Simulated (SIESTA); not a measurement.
# MgO (Fm-3m) in SIESTA: a series of runs, part 2 of 2

SIESTA 5.4.2. The steps go on from the part before.

## 4. Single point, PBE, 9.04 Å³/atom

The input, MgO.fdf:

```
SystemName                      MgO
SystemLabel                     MgO
NumberOfSpecies                 2
NumberOfAtoms                   2
%block ChemicalSpeciesLabel
  1  12 Mg
  2   8 O
%endblock ChemicalSpeciesLabel

LatticeConstant                 1.0 Ang
%block LatticeVectors
     0.0000000000     2.0829271338     2.0829271338
     2.0829271338     0.0000000000     2.0829271338
     2.0829271338     2.0829271338     0.0000000000
%endblock LatticeVectors
AtomicCoordinatesFormat         Fractional
%block AtomicCoordinatesAndAtomicSpecies
     0.0000000000     0.0000000000     0.0000000000  1  Mg
     0.5000000000     0.5000000000     0.5000000000  2  O
%endblock AtomicCoordinatesAndAtomicSpecies

%block kgrid.MonkhorstPack
   11   0   0  0.0
    0  11   0  0.0
    0   0  11  0.0
%endblock kgrid.MonkhorstPack
XC.Functional                   GGA
XC.Authors                      PBE
PAO.BasisSize                   TZP
PAO.EnergyShift                 0.003 Ry
Mesh.Cutoff                     800 Ry
OccupationFunction              FD
ElectronicTemperature           0.05 eV
MaxSCFIterations                120
SCF.MustConverge                false
SCF.Mixer.Method                Pulay
SCF.Mixer.Weight                0.25
SCF.Mixer.History               8
SCF.DM.Tolerance                5.0e-05
SCF.H.Tolerance                 1.0e-03 eV
WriteForces                     true
Charge.Mulliken                 end
%block PAO.Basis
  Mg 4
  n=2 0 2
    2.604 0.000
  n=3 0 3
    8.245 0.000 0.000
  n=2 1 2
    2.943 0.000
  n=3 1 1
    8.245
%endblock PAO.Basis
```

Command:

```
$ siesta < MgO.fdf > MgO.out 2>&1
```

The run converged. Its results:

- Free energy: -2068.8687 eV
- Pressure: 14.5 GPa
- Band gap on the k mesh: 4.97 eV, direct

Caveat: an odd mesh through Γ misses points on the zone boundary, where band edges often lie; the basis of atomic orbitals isn't converged, which shifts pressures, moduli and gaps.

## 5. Single point, PBE, 9.22 Å³/atom

MgO.fdf: that of step 4 with these lines changed.

```diff
@@ -11,5 +11,5 @@
 %block LatticeVectors
-     0.0000000000     2.0829271338     2.0829271338
-     2.0829271338     0.0000000000     2.0829271338
-     2.0829271338     2.0829271338     0.0000000000
+     0.0000000000     2.0970013927     2.0970013927
+     2.0970013927     0.0000000000     2.0970013927
+     2.0970013927     2.0970013927     0.0000000000
 %endblock LatticeVectors
```

Command:

```
$ siesta MgO.fdf > MgO.out 2>&1
```

It converged, with:

| Item | Value |
| --- | --- |
| Free energy | -2068.8978 eV |
| Pressure | 10.9 GPa |
| Band gap on the k mesh | 4.77 eV, direct |

Caveat: an odd mesh through Γ misses points on the zone boundary, where band edges often lie; the basis of atomic orbitals isn't converged, which shifts pressures, moduli and gaps.

## 6. Single point, PBE, 9.41 Å³/atom

MgO.fdf: that of step 5 with these lines changed.

```diff
@@ -11,5 +11,5 @@
 %block LatticeVectors
-     0.0000000000     2.0970013927     2.0970013927
-     2.0970013927     0.0000000000     2.0970013927
-     2.0970013927     2.0970013927     0.0000000000
+     0.0000000000     2.1108892239     2.1108892239
+     2.1108892239     0.0000000000     2.1108892239
+     2.1108892239     2.1108892239     0.0000000000
 %endblock LatticeVectors
```

Potentials or basis: PseudoDojo 0.4 standard (PBE files), TZP (energy shift 0.003 Ry; two zetas on semicore shells).

Command:

```
$ siesta MgO.fdf > MgO.out 2>&1
```

The run converged. Its results:

| Quantity | Value |
| --- | --- |
| Free energy | -2068.9185 eV |
| Pressure | 7.1 GPa |
| Band gap on the k mesh | 4.58 eV, direct |

Caveat: an odd mesh through Γ misses points on the zone boundary, where band edges often lie; the basis of atomic orbitals isn't converged, which shifts pressures, moduli and gaps.

## 7. Single point, PBE, 9.59 Å³/atom

MgO.fdf: that of step 6 with these lines changed.

```diff
@@ -11,5 +11,5 @@
 %block LatticeVectors
-     0.0000000000     2.1108892239     2.1108892239
-     2.1108892239     0.0000000000     2.1108892239
-     2.1108892239     2.1108892239     0.0000000000
+     0.0000000000     2.1245966808     2.1245966808
+     2.1245966808     0.0000000000     2.1245966808
+     2.1245966808     2.1245966808     0.0000000000
 %endblock LatticeVectors
```

Command:

```
$ siesta < MgO.fdf > MgO.out 2>&1
```

Results (log left out):

| Property | Result |
| --- | --- |
| Free energy | -2068.9312 eV |
| Pressure | 4.0 GPa |
| Band gap on the k mesh | 4.39 eV, direct |

Caveat: an odd mesh through Γ misses points on the zone boundary, where band edges often lie; the basis of atomic orbitals isn't converged, which shifts pressures, moduli and gaps.

## 8. Single point, PBE, 9.77 Å³/atom

MgO.fdf: that of step 7 with these lines changed.

```diff
@@ -11,5 +11,5 @@
 %block LatticeVectors
-     0.0000000000     2.1245966808     2.1245966808
-     2.1245966808     0.0000000000     2.1245966808
-     2.1245966808     2.1245966808     0.0000000000
+     0.0000000000     2.1381295086     2.1381295086
+     2.1381295086     0.0000000000     2.1381295086
+     2.1381295086     2.1381295086     0.0000000000
 %endblock LatticeVectors
```

Command:

```
$ siesta MgO.fdf > MgO.out 2>&1
```

The run converged. Its results:

```yaml
Free_energy: -2068.9368 eV
Pressure: 1.1 GPa
Band_gap_on_the_k_mesh: 4.21 eV, direct
```

Caveat: an odd mesh through Γ misses points on the zone boundary, where band edges often lie; the basis of atomic orbitals isn't converged, which shifts pressures, moduli and gaps.

## 9. Equation of state, PBE

Potentials or basis: PseudoDojo 0.4 standard (PBE files), TZP (energy shift 0.003 Ry; two zetas on semicore shells).

This step only gathers the single runs of the series.

Results:

| Item | Value |
| --- | --- |
| Equilibrium volume | 9.84 Å³/atom (rough: see the caveat) |
| Bulk modulus | 150 GPa (rough) |

Energy against volume, from the lowest point:
```
volume (Å³/atom)  energy (meV/atom)
           8.668              77.45
           8.853              53.28
           9.037              34.09
           9.221              19.50
           9.406               9.20
           9.590               2.82
           9.775               0.00
```

Caveat: the minimum lies near or beyond the end of the volumes run; the basis of atomic orbitals isn't converged, which shifts pressures, moduli and gaps.

## 10. Band structure, PBE

MgO.fdf: that of step 8 with these lines changed.

```diff
@@ -11,5 +11,5 @@
 %block LatticeVectors
-     0.0000000000     2.1381295086     2.1381295086
-     2.1381295086     0.0000000000     2.1381295086
-     2.1381295086     2.1381295086     0.0000000000
+     0.0000000000     2.0970013927     2.0970013927
+     2.0970013927     0.0000000000     2.0970013927
+     2.0970013927     2.0970013927     0.0000000000
 %endblock LatticeVectors
@@ -28,4 +28,4 @@
 XC.Authors                      PBE
-PAO.BasisSize                   TZP
-PAO.EnergyShift                 0.003 Ry
+PAO.BasisSize                   DZP
+PAO.EnergyShift                 0.01 Ry
 Mesh.Cutoff                     800 Ry
@@ -42,12 +42,16 @@
 Charge.Mulliken                 end
-%block PAO.Basis
-  Mg 4
-  n=2 0 2
-    2.604 0.000
-  n=3 0 3
-    8.245 0.000 0.000
-  n=2 1 2
-    2.943 0.000
-  n=3 1 1
-    8.245
-%endblock PAO.Basis
+BandLinesScale                  ReciprocalLatticeVectors
+%block BandLines
+    1    0.000000   0.000000   0.000000  \Gamma
+   12    0.500000   0.000000   0.500000  X
+    6    0.500000   0.250000   0.750000  W
+    4    0.375000   0.375000   0.750000  K
+   13    0.000000   0.000000   0.000000  \Gamma
+   11    0.500000   0.500000   0.500000  L
+    8    0.625000   0.250000   0.625000  U
+    4    0.500000   0.250000   0.750000  W
+    9    0.500000   0.500000   0.500000  L
+    8    0.375000   0.375000   0.750000  K
+    1    0.625000   0.250000   0.625000  U
+    4    0.500000   0.000000   0.500000  X
+%endblock BandLines
```

Potentials or basis: PseudoDojo 0.4 standard (PBE files), DZP (energy shift 0.01 Ry).

Command:

```
$ siesta MgO.fdf > MgO.out 2>&1
```

The run converged. Its results:

```
Free energy             : -2068.2350 eV
Pressure                : 6.7 GPa
Band gap on the k mesh  : 4.75 eV, direct
Band gap along the path : 4.75 eV, direct
```

Levels at the corners of the path, in eV from the valence-band top:
| point | band 4 | band 5 | band 6 | band 7 | band 8 | band 9 | band 10 | band 11 | band 12 | band 13 |
| --- | --- | --- | --- | --- | --- | --- | --- | --- | --- | --- |
| Γ | -39.87 | -17.33 | 0.00 | 0.00 | 0.00 | 4.75 | 30.61 | 30.61 | 30.61 | 35.29 |
| X | -39.92 | -15.65 | -4.16 | -1.35 | -1.35 | 10.14 | 13.44 | 21.06 | 21.06 | 24.47 |
| W | -39.92 | -15.59 | -2.98 | -2.98 | -1.83 | 12.41 | 12.55 | 12.55 | 17.78 | 32.34 |
| K | -39.92 | -15.63 | -3.54 | -2.76 | -1.13 | 11.10 | 12.50 | 13.02 | 21.64 | 27.43 |
| Γ | -39.87 | -17.33 | 0.00 | 0.00 | 0.00 | 4.75 | 30.61 | 30.61 | 30.61 | 35.29 |
| L | -39.90 | -15.91 | -4.74 | -0.63 | -0.63 | 8.17 | 12.96 | 23.89 | 28.67 | 28.67 |
| U | -39.92 | -15.63 | -3.54 | -2.76 | -1.13 | 11.10 | 12.50 | 13.02 | 21.64 | 27.43 |
| W | -39.92 | -15.59 | -2.98 | -2.98 | -1.83 | 12.41 | 12.55 | 12.55 | 17.78 | 32.34 |
| L | -39.90 | -15.91 | -4.74 | -0.63 | -0.63 | 8.17 | 12.96 | 23.89 | 28.67 | 28.67 |
| K | -39.92 | -15.63 | -3.54 | -2.76 | -1.13 | 11.10 | 12.50 | 13.02 | 21.64 | 27.43 |
| U | -39.92 | -15.63 | -3.54 | -2.76 | -1.13 | 11.10 | 12.50 | 13.02 | 21.64 | 27.43 |
| X | -39.92 | -15.65 | -4.16 | -1.35 | -1.35 | 10.14 | 13.44 | 21.06 | 21.06 | 24.47 |

Caveat: semicore shells carry a single zeta, which can move pressures by several GPa and volumes by a few percent; the basis of atomic orbitals isn't converged, which shifts pressures, moduli and gaps.

## 11. Comparison with measurements

Step 10. Measured gap of MgO: 7.83 eV (quoted in “Electronic structure of alkaline earth and post-transition metal oxides”, 2009, arxiv:0908.1581). This calculation gives 4.75 eV (-3.08 eV). The value is that of PBE in an atomic basis (PseudoDojo 0.4 standard (PBE files), DZP (energy shift 0.01 Ry)), whose error adds to the functional's,, without temperature or zero-point motion. Semilocal functionals fall short of measured gaps as a rule. The cell is a database's relaxed one, not the measured one, which moves gaps too.
